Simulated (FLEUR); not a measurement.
# SnSe2 (P-3m1) in FLEUR: a series of runs

Runs on SnSe2. Level: Wu-Cohen GGA. Tasks: band structure, equation of state.

Everything below comes from runs of FLEUR MaX-R8.1 (later development tree). Logs are shortened: lines on timing, memory, paths and dates and some standing lists are left out, and cuts for length are marked.

## 1. The structure

It takes space group P-3m1 (No. 164, trigonal). The conventional cell has a = 3.811 Å, b = 3.811 Å, c = 6.136 Å, α = 90.00°, β = 90.00°, γ = 120.00°. Sn (site symmetry -3m) has 6 Se at 2.68 Å as nearest neighbours. Se (site symmetry 3m) is surrounded by 3 Sn at 2.68 Å.

## 2. Band structure, Wu-Cohen GGA

Contents of inp.xml:

```xml
<?xml version="1.0" encoding="UTF-8" standalone="no"?>
<fleurInput fleurInputVersion="0.39">
   <comment>
      SnSe2                                                                                               
   </comment>
   <calculationSetup>
      <cutoffs Kmax="4.3" Gmax="13.3" GmaxXC="13.3" numbands="0"/>
      <scfLoop itmax="60" minDistance="0.00001" maxIterBroyd="15" imix="Anderson" alpha="0.05" precondParam="0.0" spinf="2.0" sdNocoIR="T"/>
      <coreElectrons ctail="T" frcor="F" kcrel="0" coretail_lmax="0"/>
      <xcFunctional name="wc" relativisticCorrections="F"/>
      <magnetism jspins="1"/>
      <soc l_soc="F" theta="0.0" phi="0.0" spav="F"/>
      <expertModes spex="0" secvar="F"/>
      <geometryOptimization l_f="F" forcealpha="1.0" forcemix="BFGS" epsdisp="0.00001" epsforce="0.00001"/>
      <ldaU l_linMix="F" mixParam="0.05" spinf="1.0"/>
   </calculationSetup>
   <cell>
      <bzIntegration valenceElectrons="54.0" mode="hist" fermiSmearingEnergy="0.00183747">
         <kPointListSelection listName="default-1"/>
         <!-- k-points included here -->
         <xi:include xmlns:xi="http://www.w3.org/2001/XInclude" href="kpts.xml"> </xi:include>
      </bzIntegration>
      <!-- symmetry operations included here -->
      <xi:include xmlns:xi="http://www.w3.org/2001/XInclude" href="sym.xml"> </xi:include>
      <bulkLattice scale="1.0">
         <bravaisMatrix>
[... 31 lines left out ...]
         </electronConfig>
         <energyParameters s="4" p="4" d="4" f="4"/>
         <lo type="SCLO" l="2" n="3" eDeriv="0"/>
         <lo type="SCLO" l="0" n="4" eDeriv="2"/>
         <lo type="SCLO" l="1" n="4" eDeriv="2"/>
         <lo type="SCLO" l="3" n="4" eDeriv="2"/>
      </species>
   </atomSpecies>
   <atomGroups>
      <atomGroup species="Tin (Sn)">
         <relPos label="                   1">.0000000000 .0000000000 .0000000000</relPos>
         <force calculate="T" relaxXYZ="TTT"/>
      </atomGroup>
      <atomGroup species="Selenium (Se)">
         <relPos label="                   2">-1.000/3.000 1.000/3.000 -.2490000000</relPos>
         <relPos label="                   3">1.000/3.000 -1.000/3.000 .2490000000</relPos>
         <force calculate="T" relaxXYZ="TTT"/>
      </atomGroup>
   </atomGroups>
   <output dos="F" band="F" slice="F">
      <checks vchk="F" cdinf="F"/>
      <bandDOS minEnergy="-.5*Htr" maxEnergy="0.5*Htr" sigma="0.015" storeEVData="T"/>
      <vacuumDOS vacdos="F" integ="F" star="F" nstars="0" locx1="0.0" locy1="0.0" locx2="0.0" locy2="0.0" nstm="0" tworkf="0.0"/>
      <unfoldingBand unfoldBand="F" supercellX="1" supercellY="1" supercellZ="1"/>
      <plotting iplot="0" polar="F">
         <plot TwoD="T" vec1="  1.0  0.0  0.0" vec2="  0.0  1.0  0.0" vec3="  0.0  0.0  1.0" zero="  0.0  0.0  0.0" file="plot"/>
      </plotting>
      <chargeDensitySlicing numkpt="0" minEigenval="0.0" maxEigenval="0.0" nnne="0" pallst="F"/>
      <specialOutput eonly="F"/>
      <moessbauerParams electricFieldGradient="T" isomerShift="T" coreHyperfine="T" valenceHyperfine="T"/>
      <magneticCircularDichroism mcd="F" energyLo="-10.0" energyUp="0.0"/>
   </output>
  <!-- We include the file relax.xml here to enable relaxations (see documentation) -->
  <xi:include xmlns:xi="http://www.w3.org/2001/XInclude" href="relax.xml"> <xi:fallback/> </xi:include>
</fleurInput>
```

Contents of crystal.txt:

```
SnSe2
&input cartesian=F /
3.8110000000  0.0000000000  0.0000000000
-1.9055000000  3.3004228138  0.0000000000
0.0000000000  0.0000000000  6.1360000000
1.8897261246
1.0 1.0 1.0

3
50 0.0000000000  0.0000000000  0.0000000000
34 0.6666666667  0.3333333333  0.7510000000
34 0.3333333333  0.6666666667  0.2490000000

&kpt div1=8 div2=8 div3=5 gamma=T /
```

Contents of inp.xml (bands):

```
<?xml version="1.0" encoding="UTF-8" standalone="no"?>
<fleurInput fleurInputVersion="0.39">
   <comment>
      SnSe2                                                                                               
   </comment>
   <calculationSetup>
      <cutoffs Kmax="4.3" Gmax="13.3" GmaxXC="13.3" numbands="0"/>
      <scfLoop itmax="60" minDistance="0.00001" maxIterBroyd="15" imix="Anderson" alpha="0.05" precondParam="0.0" spinf="2.0" sdNocoIR="T"/>
      <coreElectrons ctail="T" frcor="F" kcrel="0" coretail_lmax="0"/>
      <xcFunctional name="wc" relativisticCorrections="F"/>
      <magnetism jspins="1"/>
      <soc l_soc="F" theta="0.0" phi="0.0" spav="F"/>
      <expertModes spex="0" secvar="F"/>
      <geometryOptimization l_f="F" forcealpha="1.0" forcemix="BFGS" epsdisp="0.00001" epsforce="0.00001"/>
      <ldaU l_linMix="F" mixParam="0.05" spinf="1.0"/>
   </calculationSetup>
   <cell>
      <bzIntegration valenceElectrons="54.0" mode="hist" fermiSmearingEnergy="0.00183747">
         <kPointListSelection listName="path-1"/>
         <!-- k-points included here -->
         <xi:include xmlns:xi="http://www.w3.org/2001/XInclude" href="kpts.xml"> </xi:include>
      </bzIntegration>
      <!-- symmetry operations included here -->
      <xi:include xmlns:xi="http://www.w3.org/2001/XInclude" href="sym.xml"> </xi:include>
      <bulkLattice scale="1.0">
[... 32 lines left out ...]
         </electronConfig>
         <energyParameters s="4" p="4" d="4" f="4"/>
         <lo type="SCLO" l="2" n="3" eDeriv="0"/>
         <lo type="SCLO" l="0" n="4" eDeriv="2"/>
         <lo type="SCLO" l="1" n="4" eDeriv="2"/>
         <lo type="SCLO" l="3" n="4" eDeriv="2"/>
      </species>
   </atomSpecies>
   <atomGroups>
      <atomGroup species="Tin (Sn)">
         <relPos label="                   1">.0000000000 .0000000000 .0000000000</relPos>
         <force calculate="T" relaxXYZ="TTT"/>
      </atomGroup>
      <atomGroup species="Selenium (Se)">
         <relPos label="                   2">-1.000/3.000 1.000/3.000 -.2490000000</relPos>
         <relPos label="                   3">1.000/3.000 -1.000/3.000 .2490000000</relPos>
         <force calculate="T" relaxXYZ="TTT"/>
      </atomGroup>
   </atomGroups>
   <output dos="F" band="T" slice="F">
      <checks vchk="F" cdinf="F"/>
      <bandDOS minEnergy="-.5*Htr" maxEnergy="0.5*Htr" sigma="0.015" storeEVData="T"/>
      <vacuumDOS vacdos="F" integ="F" star="F" nstars="0" locx1="0.0" locy1="0.0" locx2="0.0" locy2="0.0" nstm="0" tworkf="0.0"/>
      <unfoldingBand unfoldBand="F" supercellX="1" supercellY="1" supercellZ="1"/>
      <plotting iplot="0" polar="F">
         <plot TwoD="T" vec1="  1.0  0.0  0.0" vec2="  0.0  1.0  0.0" vec3="  0.0  0.0  1.0" zero="  0.0  0.0  0.0" file="plot"/>
      </plotting>
      <chargeDensitySlicing numkpt="0" minEigenval="0.0" maxEigenval="0.0" nnne="0" pallst="F"/>
      <specialOutput eonly="F"/>
      <moessbauerParams electricFieldGradient="T" isomerShift="T" coreHyperfine="T" valenceHyperfine="T"/>
      <magneticCircularDichroism mcd="F" energyLo="-10.0" energyUp="0.0"/>
   </output>
  <!-- We include the file relax.xml here to enable relaxations (see documentation) -->
  <xi:include xmlns:xi="http://www.w3.org/2001/XInclude" href="relax.xml"> <xi:fallback/> </xi:include>
</fleurInput>
```

Potentials or basis: all-electron, FLAPW.

Command:

```console
$ inpgen -f crystal.txt -profile fastHighL
$ # inp.xml edited to the form shown
$ fleur_MPI
$ fleur_MPI   # second run, on inp.xml (bands)
```

Standard output:

```text
Welcome to FLEUR        (www.flapw.de)
      MaX-Release 8.1          (www.max-centre.eu)

 ========== k-point set info ==========
 Selected k-point list: default-1
 k-point list type: mesh
 8 x 8 x 5
 Number of k points: 40

 ------------Calculation Setup---------------------------
 Number of MPI-tasks      :            1
 Number of PE/node        :            1
 Number of OMP-threads    :            1
 Most efficient MPI parallelization for:
           1           2           4           5           8          10          20          40
 Additional eigenvalue parallelization possible
 Number of basis functions:          818
 Approximate size of matrices (H+S) per k-point:         0.010 GB
 --------------------------------------------------------
 Iteration:     1   Distance:       6.00508809 me/bohr^3
 Iteration:     2   Distance:       5.56082850 me/bohr^3
 Iteration:     3   Distance:       2.62332842 me/bohr^3
 Iteration:     4   Distance:       0.79812973 me/bohr^3
 Iteration:     5   Distance:       0.68091923 me/bohr^3
 Iteration:     6   Distance:       0.18664390 me/bohr^3
 Iteration:     7   Distance:       0.06134557 me/bohr^3
 Iteration:     8   Distance:       0.04577524 me/bohr^3
 Iteration:     9   Distance:       0.01383277 me/bohr^3
 Iteration:    10   Distance:       0.00396779 me/bohr^3
 Iteration:    11   Distance:       0.00162346 me/bohr^3
 Iteration:    12   Distance:       0.00016761 me/bohr^3
 Iteration:    13   Distance:       0.00013229 me/bohr^3
 Iteration:    14   Distance:       0.00002301 me/bohr^3
 Iteration:    15   Distance:       0.00000374 me/bohr^3

 ********************************************************************
 Run finished successfully
 Stop message:
   all done
 ********************************************************************
```

output (bands):

```text
Welcome to FLEUR        (www.flapw.de)
      MaX-Release 8.1          (www.max-centre.eu)

 ========== k-point set info ==========
 Selected k-point list: path-1
 k-point list type: path
 Number of k points: 60

 ------------Calculation Setup---------------------------
 Number of MPI-tasks      :            1
 Number of PE/node        :            1
 Number of OMP-threads    :            1
 Most efficient MPI parallelization for:
           1           2           3           4           5           6          10          12          15          20          30          60
 Additional eigenvalue parallelization possible
 Number of basis functions:          837
 Approximate size of matrices (H+S) per k-point:         0.010 GB
 --------------------------------------------------------
 Fermi energy correction for insulators:
 No automatic correction of the Fermi energy has been performed.

 Note: Band structure data (together with different weights) is also stored in the banddos.hdf file.
       A convenient way of extracting and plotting the data from that file is by making use of the

 ********************************************************************
 Run finished successfully
 Stop message:
   Charge density postprocessing done.
 ********************************************************************
```

out.xml (last iteration):

```text
<iteration numberForCurrentRun="   15" overallNumber="   15">
         <energyParameters units="Htr">
            <atomicEP atomType="1" spin="1" branch="5s" branchLowest="-4.55" branchHighest="0.96" value="-0.1170901106"/>
            <atomicEP atomType="1" spin="1" branch="5p" branchLowest="-2.92" branchHighest="1.67" value="0.0797760976"/>
            <atomicEP atomType="1" spin="1" branch="4d" branchLowest="-17.01" branchHighest="-0.52" value="-0.5685242283"/>
            <atomicEP atomType="1" spin="1" branch="4f" branchLowest="-9.99" branchHighest="1.90" value="0.4167255720"/>
            <loAtomicEP atomType="1" spin="1" branch="4s" branchLowest="-30.66" branchHighest="-4.55" value="-4.5470251160"/>
            <loAtomicEP atomType="1" spin="1" branch="4p" branchLowest="-25.28" branchHighest="-2.92" value="-2.9316829034"/>
            <loAtomicEP atomType="1" spin="1" branch="4p" branchLowest="-25.28" branchHighest="-2.92" value="-2.9316829034"/>
            <loAtomicEP atomType="1" spin="1" branch="4d" branchLowest="-17.01" branchHighest="-0.52" value="-0.5812041493"/>
            <loAtomicEP atomType="1" spin="1" branch="4f" branchLowest="-9.99" branchHighest="1.90" value="0.4167283116"/>
            <atomicEP atomType="2" spin="1" branch="4s" branchLowest="-7.40" branchHighest="0.34" value="-0.2706724008"/>
            <atomicEP atomType="2" spin="1" branch="4p" branchLowest="-5.19" branchHighest="1.03" value="0.0629745192"/>
            <atomicEP atomType="2" spin="1" branch="4d" branchLowest="-1.52" branchHighest="2.23" value="0.3236929351"/>
            <atomicEP atomType="2" spin="1" branch="4f" branchLowest="-9.99" branchHighest="3.17" value="0.4896007039"/>
            <loAtomicEP atomType="2" spin="1" branch="3d" branchLowest="-9.99" branchHighest="-1.52" value="-1.5223942647"/>
            <loAtomicEP atomType="2" spin="1" branch="4s" branchLowest="-7.40" branchHighest="0.34" value="-0.2706724008"/>
            <loAtomicEP atomType="2" spin="1" branch="4p" branchLowest="-5.19" branchHighest="1.03" value="0.0600988780"/>
            <loAtomicEP atomType="2" spin="1" branch="4f" branchLowest="-9.99" branchHighest="3.17" value="0.4896029192"/>
         </energyParameters>
         <eigenvalues>
            <eigenvaluesAt spin="1" ikpt="1" k_x="0.00000000" k_y="0.00000000" k_z="0.00000000">
                      -4.5470204263       -2.9232005462       -2.9232005462       -2.9230562634       -1.5252972926
                      -1.5252972926       -1.5252967999       -1.5252967999       -1.5240197215       -1.5240197215
                      -1.5239959538       -1.5239959538       -1.5235084963       -1.5235019460       -0.5841328169
                      -0.5841328169       -0.5825764769       -0.5820414916       -0.5820414916       -0.3208952681
                      -0.2554376164       -0.0299067489        0.1692444251        0.1692444251        0.1808185510
                       0.1808185510        0.1948239008        0.2309829858        0.2992299969        0.3635605727
                       0.3635605728        0.4912744920        0.5234669406        0.5234669406        0.5432367711
                       0.5619632335        0.5910298853        0.5910298853        0.6145070411        0.6145070411
                       0.6466680184        0.6469121686
            </eigenvaluesAt>
            <eigenvaluesAt spin="1" ikpt="2" k_x="0.00000000" k_y="0.00000000" k_z="0.20000000">
[... 65 lines left out ...]
            <spinDependentCharge spin="1" total="118.0000000" interstitial="6.0693003" mtSpheres="111.9306997"/>
            <totalCharge value="117.9999999934"/>
         </allElectronCharges>
         <moessbauerParams unitsHFF="kG" unitsIS="e/bohr^3" unitsEFG="Htr/bohr^2">
            <coreIsomerShift atomType="1" isTotal="193487.07931">
               <shell n="1" l="0" isomerShift="169224.78623"/>
               <shell n="2" l="0" isomerShift="19833.03755"/>
               <shell n="2" l="1" isomerShift="477.84056"/>
               <shell n="3" l="0" isomerShift="3851.21032"/>
               <shell n="3" l="1" isomerShift="100.20463"/>
               <shell n="3" l="2" isomerShift="0.00002"/>
            </coreIsomerShift>
            <coreIsomerShift atomType="2" isTotal="39942.70129">
               <shell n="1" l="0" isomerShift="35664.32353"/>
               <shell n="2" l="0" isomerShift="3656.91360"/>
               <shell n="2" l="1" isomerShift="36.86451"/>
               <shell n="3" l="0" isomerShift="578.71125"/>
               <shell n="3" l="1" isomerShift="5.88840"/>
            </coreIsomerShift>
            <isomerShift atomType="1" nucleusRadius="0.0001161" averageDensity="194325.17012"/>
            <isomerShift atomType="2" nucleusRadius="0.0001013" averageDensity="39999.91978"/>
            <electricFieldGradient atomType="1" VXX="-0.02159" VYY="-0.02159" VZZ="0.04319" asymParam="0.00000">
            </electricFieldGradient>
            <electricFieldGradient atomType="2" VXX="0.51605" VYY="0.51605" VZZ="-1.03210" asymParam="0.00000">
            </electricFieldGradient>
         </moessbauerParams>
         <totalEnergy                                    value="   -11037.8623468449" units="Htr">
            <sumOfEigenvalues                            value="    -6542.4311248436">
               <coreElectrons value="-6479.5264032793"/>
               <valenceElectrons value="-62.9047215643"/>
            </sumOfEigenvalues>
            <densityCoulombPotentialIntegral value="-17578.2148568979"/>
            <densityEffectivePotentialIntegral value="-18022.7759639698"/>
            <chargeDenXCDenIntegral value="-339.7630910804"/>
            <FockExchangeEnergyValence value="0.0000000000"/>
            <FockExchangeEnergyCore value="0.0000000000"/>
            <atomTypeDependentContributions atomType="1">
               <electronNucleiInteractionDifferentMTs value="7480.8348279128"/>
               <MadelungTerm value="-26.8759881359"/>
            </atomTypeDependentContributions>
            <atomTypeDependentContributions atomType="2">
               <electronNucleiInteractionDifferentMTs value="5847.8506150791"/>
               <MadelungTerm value="-33.7752353139"/>
            </atomTypeDependentContributions>
            <tkbTimesEntropy value="0.0000010969"/>
            <freeEnergy value="-11037.8623479418"/>
            <extrapolationTo0K value="-11037.8623473934"/>
         </totalEnergy>
         <densityConvergence units="me/bohr^3">
            <chargeDensity spin="1" distance="0.0000037441"/>
         </densityConvergence>
      </iteration>
```

It took 2.3 min on 1 thread of AMD EPYC 7R43 (Zen 3), shared host; peak memory 0.08 GiB.

What came out:

| Property | Result |
| --- | --- |
| Free energy | -300355.5357 eV |
| Band gap on the k mesh | 0.73 eV, indirect (least direct gap 0.98 eV) |
| Band gap along the path | 0.67 eV, indirect (least direct gap 0.98 eV) |
| Valence electrons inside the program's atomic spheres | Sn 19.64; Se 14.15 (radii Sn 2.41, Se 2.28 bohr) |

Levels at the corners of the path, in eV from the valence-band top:
| point | band 23 | band 24 | band 25 | band 26 | band 27 | band 28 | band 29 | band 30 | band 31 | band 32 |
| --- | --- | --- | --- | --- | --- | --- | --- | --- | --- | --- |
| Γ | -0.74 | -0.74 | -0.43 | -0.43 | -0.05 | 0.94 | 2.79 | 4.54 | 4.54 | 8.02 |
| M | -4.55 | -2.97 | -2.74 | -1.27 | -0.34 | 1.05 | 3.65 | 5.31 | 5.39 | 7.18 |
| K | -3.78 | -3.78 | -3.41 | -1.59 | -1.59 | 1.32 | 6.56 | 6.56 | 7.13 | 7.27 |
| Γ | -0.74 | -0.74 | -0.43 | -0.43 | -0.05 | 0.94 | 2.79 | 4.54 | 4.54 | 8.02 |
| A | -2.12 | -0.83 | -0.83 | -0.27 | -0.27 | 2.34 | 2.76 | 4.27 | 4.27 | 8.02 |
| L | -5.01 | -2.57 | -2.05 | -0.89 | -0.74 | 0.76 | 4.11 | 4.72 | 5.73 | 6.26 |
| H | -4.29 | -4.29 | -3.79 | -0.41 | -0.41 | 2.47 | 4.61 | 4.61 | 6.13 | 8.06 |
| A | -2.12 | -0.83 | -0.83 | -0.27 | -0.27 | 2.34 | 2.76 | 4.27 | 4.27 | 8.02 |
| L | -5.01 | -2.57 | -2.05 | -0.89 | -0.74 | 0.76 | 4.11 | 4.72 | 5.73 | 6.26 |
| M | -4.55 | -2.97 | -2.74 | -1.27 | -0.34 | 1.05 | 3.65 | 5.31 | 5.39 | 7.18 |
| K | -3.78 | -3.78 | -3.41 | -1.59 | -1.59 | 1.32 | 6.56 | 6.56 | 7.13 | 7.27 |
| H | -4.29 | -4.29 | -3.79 | -0.41 | -0.41 | 2.47 | 4.61 | 4.61 | 6.13 | 8.06 |

Core levels (eV from the Fermi level):
```tsv
atom	levels
1 Sn	1s1/2 -28987.5, 2s1/2 -4371.1, 2p1/2 -4083.5, 2p3/2 -3852.9, 3s1/2 -839.9, 3p1/2 -723.0, 3p3/2 -680.9, 3d3/2 -473.9, 3d5/2 -465.2
2 Se	1s1/2 -12492.2, 2s1/2 -1600.0, 2p1/2 -1435.2, 2p3/2 -1393.5, 3s1/2 -207.2, 3p1/2 -150.8, 3p3/2 -144.9
3 Se	1s1/2 -12492.2, 2s1/2 -1600.0, 2p1/2 -1435.2, 2p3/2 -1393.5, 3s1/2 -207.2, 3p1/2 -150.8, 3p3/2 -144.9
```

Caveat: spin-orbit coupling is left out, which moves the levels of the heavy elements.

[end of part 1 of 3]
